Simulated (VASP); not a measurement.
Set up this calculation in VASP 6.6.1, as the native input.

| Quantity | Value |
| --- | --- |
| Task | band structure |
| Functional | PBEsol |
| Potentials or basis | VASP PAW PBE potentials, release 64 (Te, Mg) |
| Cutoff | 520 eV |
| k mesh | 7 × 7 × 4 |
| Occupations | fermi-dirac, width 0.05 eV |
| Spin | no spin polarisation |
| Further INCAR settings | ALGO = Fast; EDIFF = 1e-06; NBANDS = 16 |

Crystal: MgTe.

```xyz
4
Lattice="4.5200 0.0000 0.0000 -2.2600 3.9144 0.0000 0.0000 0.0000 7.3300" Properties=species:S:1:pos:R:3 pbc="T T T"
Te    2.2600    1.3048    6.4870
Te    0.0000    2.6096    2.8220
Mg    2.2600    1.3048    3.6650
Mg    0.0000    2.6096    0.0000
```

The input as run:

POSCAR

```
MgTe
1.0
    4.5200000000      0.0000000000      0.0000000000
   -2.2600000000      3.9144348251      0.0000000000
    0.0000000000      0.0000000000      7.3300000000
Te Mg
2 2
Direct
    0.6666666667      0.3333333333      0.8850000000
    0.3333333333      0.6666666667      0.3850000000
    0.6666666667      0.3333333333      0.5000000000
    0.3333333333      0.6666666667      0.0000000000
```

INCAR.step1

```
SYSTEM = MgTe
PREC = Accurate ; ENCUT = 520
EDIFF = 1E-6 ; ISMEAR = -1
SIGMA = 0.05 ; LREAL = .False.
LASPH = .True. ; NELM = 60
ALGO = Fast ; ISIF = 2
LWAVE = .False. ; LCHARG = .True.
GGA = PS ; NBANDS = 16
```

KPOINTS.step1

```
regular mesh
0
Gamma
  7 7 4
  0 0 0
```

INCAR.step2

```
SYSTEM = MgTe
PREC = Accurate ; ENCUT = 520
EDIFF = 1E-6 ; ISMEAR = 0
SIGMA = 0.05 ; LREAL = .False.
LASPH = .True. ; NELM = 60
ALGO = Fast ; ISIF = 2
LWAVE = .False. ; LCHARG = .False.
GGA = PS ; NBANDS = 16
ICHARG = 11
```

KPOINTS.step2

```
path GMKGALHA,LM,KH
20
line-mode
reciprocal
 0.0000000000  0.0000000000  0.0000000000  G
 0.5000000000  0.0000000000  0.0000000000  M

 0.5000000000  0.0000000000  0.0000000000  M
 0.3333333333  0.3333333333  0.0000000000  K

 0.3333333333  0.3333333333  0.0000000000  K
 0.0000000000  0.0000000000  0.0000000000  G

 0.0000000000  0.0000000000  0.0000000000  G
 0.0000000000  0.0000000000  0.5000000000  A

 0.0000000000  0.0000000000  0.5000000000  A
 0.5000000000  0.0000000000  0.5000000000  L

 0.5000000000  0.0000000000  0.5000000000  L
 0.3333333333  0.3333333333  0.5000000000  H

 0.3333333333  0.3333333333  0.5000000000  H
 0.0000000000  0.0000000000  0.5000000000  A

 0.5000000000  0.0000000000  0.5000000000  L
 0.5000000000  0.0000000000  0.0000000000  M

 0.3333333333  0.3333333333  0.0000000000  K
 0.3333333333  0.3333333333  0.5000000000  H
```

Potentials or basis: VASP PAW PBE potentials, release 64 (Te, Mg).

The run is started by

```sh
$ cat potpaw_PBE.64/Te/POTCAR potpaw_PBE.64/Mg/POTCAR > POTCAR
$ cp INCAR.step1 INCAR
$ cp KPOINTS.step1 KPOINTS
$ mpirun -np 1 vasp_std > vasp.out
$ cp INCAR.step2 INCAR
$ cp KPOINTS.step2 KPOINTS
$ mpirun -np 1 vasp_std > vasp.out
```

Results of the run:

The band gap on the k mesh is 2.44 eV, direct and the band gap along the path is 2.43 eV, direct.

Caveat: the log is that of the step along the path at fixed density, whose energy, stress, charges and moments have no meaning; spin-orbit coupling is left out, which moves the levels of the heavy elements.

Run time: 3.2 min on 1 thread of Intel(R) Xeon(R) Platinum 8259CL CPU @ 2.50GHz (Skylake/Cascade Lake), with other jobs on the host, peak memory 0.51 GiB.
